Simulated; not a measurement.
RuN, 2 atoms in the cell. It takes space group F-43m (No. 216, cubic). Conventional cell: a = 4.564 Å, b = 4.564 Å, c = 4.564 Å, α = 90.00°, β = 90.00°, γ = 90.00°. Ru (site symmetry -43m) has 4 N at 1.98 Å as nearest neighbours. N (site symmetry -43m) has 4 Ru at 1.98 Å as nearest neighbours. The cell comes from a database or a generator and needn't be the stable form of this composition.

```yaml
Program: an electronic-structure code
Task: density of states
Functional: r2SCAN
Potentials_or_basis: all-electron LAPW, scalar-relativistic
Cutoff: 409 eV (chosen from the basis error)
Basis_error_allowed: 0.001 eV/atom
k_mesh: 10 × 10 × 10
Occupations: fermi-dirac, width 0.05 eV
Spin: no spin polarisation
Hubbard_terms: Ru d U = 0.0 eV
```

Potentials or basis: all-electron LAPW, scalar-relativistic.

The run is started by

```sh
$ dft run input.yaml --threads 1 --pin off --max-ram 3072MiB --backend cpu --events-out ev --progress --plain --runs-dir out
```

Hardware: 1 thread of Intel(R) Xeon(R) Processor @ 2.70GHz (shared host).

Estimate the wall time of this run.

Wall time 25 s on 1 thread of Intel(R) Xeon(R) Processor @ 2.70GHz, on a shared host, peak memory 0.44 GiB. Counts: scf iterations 8, plane waves 459, k points 47, bands 25.
